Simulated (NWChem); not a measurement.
# ScAs (P1) in NWChem: convergence with cutoff

Aim: find how far cutoff must go before the results for ScAs settle, at PBE. This setting moves, with any that are tied to it; all else stays.

Everything below comes from runs of NWChem 7.2.2. Logs are shortened: lines on timing, memory, paths and dates and some standing lists are left out, and cuts for length are marked.

## Step 1: The cell of the first run

The typed cell holds 2 atoms: a = 3.864 Å, b = 3.864 Å, c = 3.864 Å, α = 60.00°, β = 60.00°, γ = 60.00°.

The cell isn't the ideal one: atoms moved at random.

## Step 2: With cutoff 12 Ha

Contents of scas.nw:

```
start scas
title "ScAs converge"
memory 1800 mb
geometry units angstrom nocenter noautosym noautoz print
  system crystal
    lattice_vectors
         0.0000000000    2.7320000000    2.7320000000
         2.7320000000    0.0000000000    2.7320000000
         2.7320000000    2.7320000000    0.0000000000
  end
  As  0.4874230000 -0.4976140000 -0.4986160000
  Sc  0.0164000000 -0.0081860000 -0.0075850000
end
nwpw
  simulation_cell
    ngrid 18 18 18
  end
  xc pbe96
  cutoff 12.0
  ewald_ncut 8
  ewald_rcut 3.0
  pseudopotentials
    As library TM
    Sc library TM
  end
  monkhorst-pack 3 3 3
  smear 0.0018375 fermi orbitals 8
  scf pulay alpha 0.3 iterations 5 outer_iterations 1
  loop 10 10
  tolerances 1e-08 1e-08
end
set includestress .true.
task band gradient
```

Potentials or basis: NWChem's TM library (Troullier-Martins).

Command:

```
$ nwchem scas.nw > scas.out
```

It took 17 s on 1 thread of Arm Neoverse V1, shared host; peak memory 0.08 GiB.

Results:

| Item | Value |
| --- | --- |
| Free energy | -266.7943 eV |
| Pressure | -17.1 GPa |
| Largest force | 0.807 eV/Å |
| Band gap on the k mesh | none (metal or under the smearing width) |

## Step 3: With cutoff 18 Ha

scas.nw: that of step 2 with these lines changed.

```diff
@@ -15,6 +15,6 @@
   simulation_cell
-    ngrid 18 18 18
+    ngrid 24 24 24
   end
   xc pbe96
-  cutoff 12.0
+  cutoff 18.0
   ewald_ncut 8
```

Potentials or basis: NWChem's TM library (Troullier-Martins).

Command:

```
$ nwchem scas.nw > scas.out
```

Run time: 37 s. Hardware: 1 thread of Arm Neoverse V1, shared host; peak memory 0.12 GiB.

Results:

```
Free energy            : -269.1431 eV
Pressure               : -5.5 GPa
Largest force          : 0.562 eV/Å
Band gap on the k mesh : none (metal or under the smearing width)
```

## Step 4: With cutoff 24 Ha

scas.nw: that of step 3 with these lines changed.

```diff
@@ -18,3 +18,3 @@
   xc pbe96
-  cutoff 18.0
+  cutoff 24.0
   ewald_ncut 8
```

Command:

```
$ nwchem scas.nw > scas.out
```

It took 41 s on 1 thread of Arm Neoverse V1, shared host; peak memory 0.13 GiB.

What came out:

```
Free energy            : -269.4913 eV
Pressure               : 0.3 GPa
Largest force          : 0.538 eV/Å
Band gap on the k mesh : none (metal or under the smearing width)
```

## Step 5: With cutoff 30 Ha

scas.nw: that of step 4 with these lines changed.

```diff
@@ -15,6 +15,6 @@
   simulation_cell
-    ngrid 24 24 24
+    ngrid 30 30 30
   end
   xc pbe96
-  cutoff 24.0
+  cutoff 30.0
   ewald_ncut 8
```

Command:

```
$ nwchem scas.nw > scas.out
```

Wall time 73 s (1 thread of Arm Neoverse V1, shared host); peak memory 0.18 GiB.

Results:

```
Free energy            : -269.4934 eV
Pressure               : 0.5 GPa
Largest force          : 0.534 eV/Å
Band gap on the k mesh : none (metal or under the smearing width)
```

## Step 6: With cutoff 36 Ha

scas.nw: that of step 5 with these lines changed.

```diff
@@ -18,3 +18,3 @@
   xc pbe96
-  cutoff 30.0
+  cutoff 36.0
   ewald_ncut 8
```

Potentials or basis: NWChem's TM library (Troullier-Martins).

Command:

```
$ nwchem scas.nw > scas.out
```

Run time: 80 s. Hardware: 1 thread of Arm Neoverse V1, shared host; peak memory 0.19 GiB.

What came out:

| Property | Result |
| --- | --- |
| Free energy | -269.5058 eV |
| Pressure | 0.7 GPa |
| Largest force | 0.534 eV/Å |
| Band gap on the k mesh | none (metal or under the smearing width) |

## Step 7: With cutoff 44 Ha

scas.nw: that of step 6 with these lines changed.

```diff
@@ -15,6 +15,6 @@
   simulation_cell
-    ngrid 30 30 30
+    ngrid 32 32 32
   end
   xc pbe96
-  cutoff 36.0
+  cutoff 44.0
   ewald_ncut 8
```

Command:

```
$ nwchem scas.nw > scas.out
```

Run time: 1.7 min. Hardware: 1 thread of Arm Neoverse V1, shared host; peak memory 0.22 GiB.

What came out:

- Free energy: -269.5024 eV
- Pressure: 0.5 GPa
- Largest force: 0.535 eV/Å
- Band gap on the k mesh: none (metal or under the smearing width)

## Step 8: With cutoff 54 Ha

scas.nw: that of step 7 with these lines changed.

```diff
@@ -15,6 +15,6 @@
   simulation_cell
-    ngrid 32 32 32
+    ngrid 36 36 36
   end
   xc pbe96
-  cutoff 44.0
+  cutoff 54.0
   ewald_ncut 8
```

Command:

```
$ nwchem scas.nw > scas.out
```

It took 2.7 min on 1 thread of Arm Neoverse V1, shared host; peak memory 0.29 GiB.

What came out:

```
Free energy            : -269.5073 eV
Pressure               : 0.8 GPa
Largest force          : 0.534 eV/Å
Band gap on the k mesh : none (metal or under the smearing width)
```

## Step 9: With cutoff 64 Ha

scas.nw: that of step 8 with these lines changed.

```diff
@@ -15,6 +15,6 @@
   simulation_cell
-    ngrid 36 36 36
+    ngrid 40 40 40
   end
   xc pbe96
-  cutoff 54.0
+  cutoff 64.0
   ewald_ncut 8
```

Potentials or basis: NWChem's TM library (Troullier-Martins).

Command:

```
$ nwchem scas.nw > scas.out
```

scas.out:

```text
Northwest Computational Chemistry Package (NWChem) 7.2.2
             --------------------------------------------------------

                                NWChem Input Module
                                -------------------

                                   ScAs converge
                                   -------------

                             Geometry "geometry" -> ""
                             -------------------------

 Output coordinates in angstroms (scale by  1.889725989 to convert to a.u.)

  No.       Tag          Charge          X              Y              Z
 ---- ---------------- ---------- -------------- -------------- --------------
    1 As                  33.0000     2.74229964     2.70142072     2.70415819
    2 Sc                  21.0000     5.42091363     2.75608258     2.75444065

      Lattice Parameters
      ------------------

      lattice vectors in angstroms (scale by  1.889725989 to convert to a.u.)

      a1=<   0.000   2.732   2.732 >
      a2=<   2.732   0.000   2.732 >
      a3=<   2.732   2.732   0.000 >
      a=       3.864 b=      3.864 c=       3.864
      alpha=  60.000 beta=  60.000 gamma=  60.000
      omega=    40.8

      reciprocal lattice vectors in a.u.

      b1=<  -0.609   0.609   0.609 >
      b2=<   0.609  -0.609   0.609 >
      b3=<   0.609   0.609  -0.609 >

      Atomic Mass
      -----------

      As                74.921600
      Sc                44.955920

 ==============================================================================
                                internuclear distances
 ------------------------------------------------------------------------------
       center one      |      center two      | atomic units |  angstroms
 ------------------------------------------------------------------------------
    2 Sc               |   1 As               |     5.06379  |     2.67964
 ------------------------------------------------------------------------------
                         number of included internuclear distances:          1
 ==============================================================================

          **********************************************************
[... 12 lines left out ...]
          **********************************************************
          ================ input data ========================
 Generating 1d pseudopotential for As

 Generated formatted_filename: ./As.cpp
 Generating 1d pseudopotential for Sc

 Generated formatted_filename: ./Sc.cpp
 random planewave guess, initial psi:scas.movecs
-   spin, nalpha, nbeta: 1   12    0

 input psi filename:./scas.movecs

 options:
      boundary conditions  = periodic    (version3)
      electron spin        = restricted
      exchange-correlation = PBE96 (White and Bird) parameterization

 elements involved in the cluster:
      1: As  core charge: 5.0  lmax=1
             comment    : Troullier-Martins pseudopotential
             pseudpotential type            :   0
             highest angular component      :   1
             local potential used           :   1
             number of non-local projections:   1
             semicore corrections included  :  1.390 (radius)  2.556 (charge)
             cutoff =   2.531   2.531
[... 30 lines left out ...]

 brillouin zone:
      number of zone points:    14 (reduced from 14 zone points without symmetry)
      weight=   0.074  ks=<   0.333   0.333   0.333 >, k=<   0.203   0.203   0.203>
      weight=   0.074  ks=<  -0.000   0.333   0.333 >, k=<   0.406  -0.000   0.000>
      weight=   0.074  ks=<  -0.333   0.333   0.333 >, k=<   0.609  -0.203  -0.203>
      weight=   0.074  ks=<   0.333  -0.000   0.333 >, k=<  -0.000   0.406   0.000>
      [... further points ...]

 computational grids:
      density     cutoff=128.000  fft=  40x  40x  40(    19027 waves    19027 per task)
      wavefnc   1 cutoff= 64.000  fft=  40x  40x  40(     6748 waves     6748 per task)
      wavefnc   2 cutoff= 64.000  fft=  40x  40x  40(     6698 waves     6698 per task)
      wavefnc   3 cutoff= 64.000  fft=  40x  40x  40(     6745 waves     6745 per task)
      [... further points ...]

[... 8 lines left out ...]
      scf algorithm        = Johnson-Pulay mixing (15 histories)
      scf mixing type      = density
      scf mixing parameter = 0.3000
      Kerker damping       = 0.0000

[... 8 lines left out ...]
    iter.           Energy         DeltaE       DeltaRho        DeltaV
    ---------------------------------------------------------------------
       1   -0.8421426809E+01   -0.52818E+01    0.13254E-01    0.36816E-01
       2   -0.9118580382E+01   -0.69715E+00    0.57304E-02    0.35531E-01
       3   -0.9622764736E+01   -0.50418E+00    0.91463E-02    0.15149E-01
       4   -0.9836275773E+01   -0.21351E+00    0.51505E-03    0.24128E-02
       5   -0.9881831789E+01   -0.45556E-01    0.10444E-02    0.95493E-03
       6   -0.9894263052E+01   -0.12431E-01    0.45231E-03    0.38137E-03
[... 11 lines left out ...]
      18   -0.9903952452E+01   -0.16218E-07    0.33800E-09    0.92847E-10
      19   -0.9903952457E+01   -0.50887E-08    0.53072E-10    0.18953E-10
    - Writing fractional density.
      Filename:./scas.rho
  *** tolerance ok.    iteration terminated.

          =============  summary of results  =================

 number of electrons: spin up=    4.00000  down=    4.00000 (real space)

 total     energy    :  -0.9903952457E+01 (   -0.49520E+01/ion)
 total orbital energy:   0.7393433498E+00
 hartree   energy    :   0.5228672330E+00
 exc-corr  energy    :  -0.4424695453E+01
 ion-ion   energy    :  -0.9128260808E+01 (   -0.45641E+01/ion)
 smearing  energy    :  -0.2828839695E-03

 K.S. kinetic energy :   0.4908318083E+01
 K.S. V_l  energy    :   0.8938187084E+00
 K.S. V_nl energy    :  -0.2675711609E+01
 K.S. V_Hart energy  :   0.1045734466E+01
 K.S. V_xc energy    :  -0.3432800357E+01
 K.S. V_so energy    :   0.0000000000E+00
 Virial Coefficient  :  -0.8493660601E+00

 Fermi energy =     0.2492477E+00 (   6.782eV)

 Brillouin zone point:      1
    weight=  0.074074
    k     =<   0.333   0.333   0.333> . <b1,b2,b3>
          =<   0.203   0.203   0.203>
[... 52 lines left out ...]
 orbital energies:
     0.4471634E+00 (  12.168eV) occ=0.000
     0.3892005E+00 (  10.591eV) occ=0.000
     0.3768425E+00 (  10.254eV) occ=0.000
     0.3758748E+00 (  10.228eV) occ=0.000
     0.3143612E+00 (   8.554eV) occ=0.000
     0.2491436E+00 (   6.780eV) occ=0.514
     0.2212406E+00 (   6.020eV) occ=1.000
     0.2195643E+00 (   5.975eV) occ=1.000
     0.1226349E+00 (   3.337eV) occ=1.000
    -0.1343505E+00 (  -3.656eV) occ=1.000

 [... further points or orbitals ...]
 Total BAND energy   :  -0.9903952457E+01

 Total PSPW energy (charge correction - E + 0.5*q**2*mandelung/rs) :  -0.9903952457E+01

========================
= Gradient calculation =
========================

Translation force removed: (   -0.00152    0.00155    0.00144)

          =============  Ion Gradients =================
 Ion Forces:
        1 As   (   -0.00455    0.00463    0.00432 )
        2 Sc   (    0.00758   -0.00772   -0.00719 )
        C.O.M. (    0.00000   -0.00000   -0.00000 )
          ===============================================
          |F|       =   0.151542E-01
          |F|/nion  =   0.757709E-02
          max|Fatom|=   0.129944E-01 (   0.668eV/Angstrom)

 Generated formatted_stress_filename: ./As.cpp2

 Generated formatted_stress_filename: ./Sc.cpp2

======================
= Stress calculation =
======================

          ============= total gradient ==============
      S =  (    0.00012   -0.00050   -0.00054 )
           (   -0.00012    0.00051   -0.00093 )
           (   -0.00011   -0.00087    0.00049 )
          ===================================================
          |S|      = 0.16421E-02

       dE/da     =    -0.00016
       dE/db     =    -0.00096
       dE/dc     =    -0.00104
       dE/dalpha =    -0.00392
       dE/dbeta  =    -0.00046
       dE/dgamma =    -0.00062

 output psi filename:./scas.movecs
```

Run time: 3.8 min. Hardware: 1 thread of Arm Neoverse V1, shared host; peak memory 0.38 GiB.

What came out:

* Free energy: -269.5080 eV
* Pressure: 0.6 GPa
* Largest force: 0.534 eV/Å
* Band gap on the k mesh: none (metal or under the smearing width)

## Step 10: The series at a glance

```csv
cutoff,"energy less the tightest run, at zero smearing (meV/atom)",pressure (GPa),largest force (eV/Å),SCF cycles,CPU time (s),peak memory (GiB)
12 Ha,1356.85,-17.13,0.807,11,17,0.08
18 Ha,182.44,-5.53,0.562,13,37,0.12
24 Ha,8.35,0.28,0.538,14,41,0.13
30 Ha,7.28,0.46,0.534,14,73,0.18
36 Ha,1.09,0.67,0.534,14,80,0.19
44 Ha,2.80,0.52,0.535,15,100,0.22
54 Ha,0.32,0.75,0.534,19,160,0.29
64 Ha,0.00,0.56,0.534,19,230,0.38
```

Against the tightest run, the energy stays within 1 meV/atom from 54 Ha on; the largest force stays within 0.005 eV/Å from 24 Ha on. Not settled before the last step: the pressure (to 0.1 GPa). The tightest run that finished is the yardstick and may itself not be fully converged.

Caveats: all runs use coarse meshes; potentials of this library can shift pressures by several GPa and gaps by up to half an eV, enough to turn an indirect gap into a direct one.
